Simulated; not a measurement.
Density of states of HfPt

```yaml
crystal:
  lattice:
    - [3.32978, 0.00000, 0.00000]
    - [0.00000, 3.32978, 0.00000]
    - [0.00000, 0.00000, 3.32978]
  atoms:
    - { symbol: Hf, position: [0.00000, 0.00000, 0.00000] }
    - { symbol: Pt, position: [0.50000, 0.50000, 0.50000] }
```

The conventional cell has a = 3.330 Å, b = 3.330 Å, c = 3.330 Å, α = 90.00°, β = 90.00°, γ = 90.00°. Around Hf (atom 1) lie 8 Pt at 2.88 Å. Pt (atom 2) has 8 Hf at 2.88 Å as nearest neighbours.

Structure from Materials Project entry mp-11455 (possibly hypothetical), not relaxed further.

No spin–orbit coupling, which matters for the heavy atoms here.

Computed with an electronic-structure code, DFT, r2SCAN, all-electron LAPW, scalar-relativistic.

The runs use a Γ-centred 11×11×11 k mesh, Fermi–Dirac smearing of 0.03 eV, basis error target 0.25 meV/atom, no spin polarisation.

States per eV and cell, averaged over 0.6 eV, from -5.8 to 3.6 eV, with energies (bin centres) from the Fermi level; empty bins are left out. The partial columns, the largest 3 alone, are projections on Löwdin-orthogonalised atomic shells (those that the program's projection atoms carry: the occupied ones and, for some elements, an empty d or f shell; other empty shells have no column), summed over atoms of an element. Weights on diffuse s and p shells depend on that basis and aren't pure angular character.

| E (eV) | total | Pt 5d | Hf 5d | Hf 6s |
| --- | --- | --- | --- | --- |
| -5.6 | 2.12 | 1.35 | 0.47 | 0.16 |
| -5.0 | 2.70 | 1.85 | 0.60 | 0.12 |
| -4.4 | 4.17 | 3.47 | 0.59 | 0.01 |
| -3.8 | 4.32 | 3.62 | 0.47 | 0.04 |
| -3.2 | 2.38 | 1.85 | 0.31 | 0.08 |
| -2.6 | 1.13 | 0.56 | 0.35 | 0.09 |
| -2.0 | 0.47 | 0.25 | 0.11 | 0.03 |
| -1.4 | 0.79 | 0.42 | 0.23 | 0.04 |
| -0.8 | 1.28 | 0.46 | 0.53 | 0.11 |
| -0.2 | 1.47 | 0.36 | 0.82 | 0.10 |
| 0.4 | 2.01 | 0.38 | 1.35 | 0.05 |
| 1.0 | 2.25 | 0.34 | 1.68 | 0.02 |
| 1.6 | 1.56 | 0.16 | 1.27 | 0.05 |
| 2.2 | 1.39 | 0.12 | 1.15 | 0.04 |
| 2.8 | 0.89 | 0.09 | 0.67 | 0.04 |
| 3.4 | 1.06 | 0.11 | 0.77 | 0.05 |

(1) Which of the resolved shells contributes most within 0.3 eV of the Fermi level?

(2) Where is the centre of the filled Pt 5d states between -14 eV and the top of the filled states?

Answers

(1) Hf 5d, with 61 % of all states there; Pt 5d follows with 22 %.

(2) -3.97 eV from the Fermi level.

Timing: the run behind this (2 atoms in its input) took 36 s of wall time on one thread (processor not recorded). Command: `dft run input.yaml --threads 1 --pin off --max-ram 2048MiB --backend cpu --events-out ev --progress --plain --runs-dir out`. The program was a development build.
